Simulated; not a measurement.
# As: the effect of functional

Crystal: As.

```
CELL_PARAMETERS angstrom
1.84902 -5.57238 0.00000
1.84902 5.57238 0.00000
0.00000 0.00000 4.52882
ATOMIC_POSITIONS crystal
As 0.39000 0.61000 0.56000
As 0.89000 0.11000 0.94000
As 0.61000 0.39000 0.44000
As 0.11000 0.89000 0.06000
```

This isn't the form of As at room conditions, which is rhombohedral.

The cell isn't the ideal one: volume scaled by 1.04.

Alike in all runs:

| Property | Result |
| --- | --- |
| Program | unnamed code |
| Task | single point |
| Potentials or basis | all-electron LAPW, scalar-relativistic |
| Basis error allowed | 0.002 eV/atom |
| k mesh | 8 × 8 × 6 |
| Occupations | fermi-dirac, width 0.05 eV |
| Spin | no spin polarisation |

| functional | cutoff | gap on the mesh (eV) | pressure (GPa) | largest force (eV/Å) |
| --- | --- | --- | --- | --- |
| LDA | 266 eV (chosen from the basis error) | 0.08 | -4.3 | 0.45 |
| PBEsol | 265 eV (chosen from the basis error) | 0.09 | -2.8 | 0.34 |
| r2SCAN | 265 eV (chosen from the basis error) | ? | ? | ? |

What does the run with functional r2SCAN give?

gap on the mesh 0.16 eV; pressure -1.3 GPa; largest force 0.64 eV/Å.

A k mesh can miss the band edges.

Wall-clock times with 4 atoms in the input: r2SCAN single point, 52 s; LDA single point, 53 s; PBEsol single point, 57 s. They ran on 2 threads of Arm Neoverse V1. Each time covers all that its run computed. The hosts were shared, and the program was a development build.
